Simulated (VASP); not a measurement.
The system is Cu3Pt.

```
CELL_PARAMETERS angstrom
3.68309 0.00000 0.00000
0.00000 3.68309 0.00000
0.00000 0.00000 3.68309
ATOMIC_POSITIONS crystal
Cu 0.00000 0.50000 0.50000
Cu 0.50000 0.50000 0.00000
Cu 0.50000 0.00000 0.50000
Pt 0.00000 0.00000 0.00000
```

The cell comes from a database or a generator and needn't be the stable form of this composition.

```yaml
Program: VASP 6.6.1
Task: relaxation of cell and atoms
Functional: PBE
Potentials_or_basis: VASP PAW PBE potentials, release 64 (Cu, Pt)
Cutoff: 600 eV
k_mesh: 6 × 6 × 6
Occupations: gaussian, width 0.1 eV
Spin: no spin polarisation
```

At the start: pressure 6.8 GPa; volume 12.49 Å³/atom.

Where does the relaxation end?

Over 4 steps the energy falls by 9.3 meV/atom and the volume is 12.95 Å³/atom (+3.7 %); space group Pm-3m (No. 221, to 0.05 Å).

The path:
| step | energy change (eV) | largest force (eV/Å) | pressure (GPa) | volume (Å³) |
| --- | --- | --- | --- | --- |
| 1 | 0.0000 | 0.0000 | 6.77 | 49.96 |
| 2 | 0.0021 | 0.0000 | -7.38 | 53.88 |
| 3 | -0.0371 | 0.0000 | -0.50 | 51.94 |
| 4 | -0.0373 | 0.0000 | 0.13 | 51.80 |

Final structure:
```
Cu Pt
1.0
     3.72766    0.00000    0.00000
     0.00000    3.72766    0.00000
     0.00000    0.00000    3.72766
Cu Pt
3 1
Direct
  0.00000 0.50000 0.50000
  0.50000 0.50000 0.00000
  0.50000 0.00000 0.50000
  0.00000 0.00000 0.00000
```

The PBE cell relaxation behind this (4 atoms in its input) took 72 s of wall time on one MPI rank of AMD EPYC 9R45 (Zen 5). Command: `mpirun -np 1 vasp_std > vasp.out`. The host was shared with other jobs, which can slow a run.
